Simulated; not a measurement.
CsH under strain

The calculation used DFT PBE, scalar-relativistic, plane waves, PAW. (420 eV cutoff, 6×6×4 k-mesh, Gaussian smearing of 0.02 eV, no spin polarisation)

Reference structure (relaxed):

```
CELL_PARAMETERS angstrom
3.21650 3.21650 0.00000
-3.21650 3.21650 0.00000
0.00000 0.00000 6.43301
ATOMIC_POSITIONS crystal
Cs 0.00000 0.00000 0.00000
Cs 0.50000 0.50000 0.50000
H 0.50000 0.50000 0.00000
H 0.00000 0.00000 0.50000
```

Deformation: uniaxial strain along c, with the lengths of a and b and the atoms relaxed and the angles held, all within the symmetry that the strain leaves. Energies are extrapolated to zero smearing. Stress is positive in compression, on the Cartesian axes of the cell above. Gaps are Kohn–Sham gaps over the whole zone.

Spin-orbit coupling is left out, which matters for the bands and energies of heavy elements.

Strains computed: -6.0, -4.0, -2.0, +2.0, +4.0, +6.0 %.

At which strain does the energy stand 2.8 meV/atom over the relaxed crystal with σxx = 0.00, σyy = 0.00, σzz = -0.62 GPa?

+4.0 %. The gap there is 2.38 eV against 2.36 unstrained.

Timing: 14 of the runs behind this (inputs of 4 atoms) took 3.4 to 14 s of wall time each (median 7.9 s), on one thread (processor not recorded). Among them: PBE single point, 3.4 s; PBE cell relaxation (6 runs), 7.2 to 14 s each. The times give a sense of scale, and aren't a controlled comparison. The program was a development build.
